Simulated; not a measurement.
Several inputs for ScF3

Cell: a refined structure from the COD, taken as it stands.

```cif
data_ScF3
_symmetry_space_group_name_H-M 'P6_3/mmc'
_symmetry_Int_Tables_number 194
_cell_length_a 7.8163
_cell_length_b 7.8163
_cell_length_c 8.0229
_cell_angle_alpha 90.000
_cell_angle_beta 90.000
_cell_angle_gamma 120.000
loop_
_atom_site_label
_atom_site_type_symbol
_atom_site_symmetry_multiplicity
_atom_site_Wyckoff_symbol
_atom_site_fract_x
_atom_site_fract_y
_atom_site_fract_z
Sc Sc 6 g 0.5000 0.0000 0.0000
F7 F 6 h 0.5012 0.4988 0.2500
F13 F 12 k 0.4259 0.2130 0.9988
```

One atom of each set is listed.

Reference run. All values are calculated (DFT, PBE, plane waves and PAW, scalar-relativistic, 420 eV cutoff, Γ-centred 3×3×3 k-points, Fermi–Dirac smearing 0.02 eV), not measured.

It gives V_zz (10²¹ V/m²) F7 5.90 (η 0.04), Sc 0.62 (η 0.13), among others. Each of these runs changes the input as listed (caps on SCF iterations aside):

A. scf.mixing.preconditioner: not typed → local_kerker
B. kpoints.mp_grid.grid: [3, 3, 3] → [1, 1, 1]; scf.mixing.algorithm: not typed → msr1; scf.mixing.beta: not typed → 0.3; scf.mixing.ndim: not typed → 16; kpoints.mp_grid.shift: not typed → [0.5, 0.5, 0.5]

(1) Which of these changes matter for the gradients?

Answers

(1) 

| run | F7 V_zz (η) | Sc V_zz (η) | largest change of a gradient tensor, all atoms | note |
| --- | --- | --- | --- | --- |
| A | 5.90 (0.04) | 0.62 (0.13) | 0.00 | converged |
| B | 6.81 (0.04) | -1.08 (0.29) | 1.10 | converged; mesh coarser than the reference's; on Sc the largest value lies along another axis |

Run B moves them most, on Sc (V_zz from 0.62 to -1.08).

Run B changes kpoints.mp_grid.grid, kpoints.mp_grid.shift together, so the table can't tell their shares apart.

Timing: 3 timed runs behind this (inputs of 24 atoms) took 6.7 to 27 s of wall time each, on one thread of Arm Neoverse V2. Launch command: `dft run input.yaml --threads 1 --pin off --max-ram 3072MiB --backend cpu --events-out ev --progress --plain --runs-dir out`. The hosts were shared with other jobs. The program was a development build.
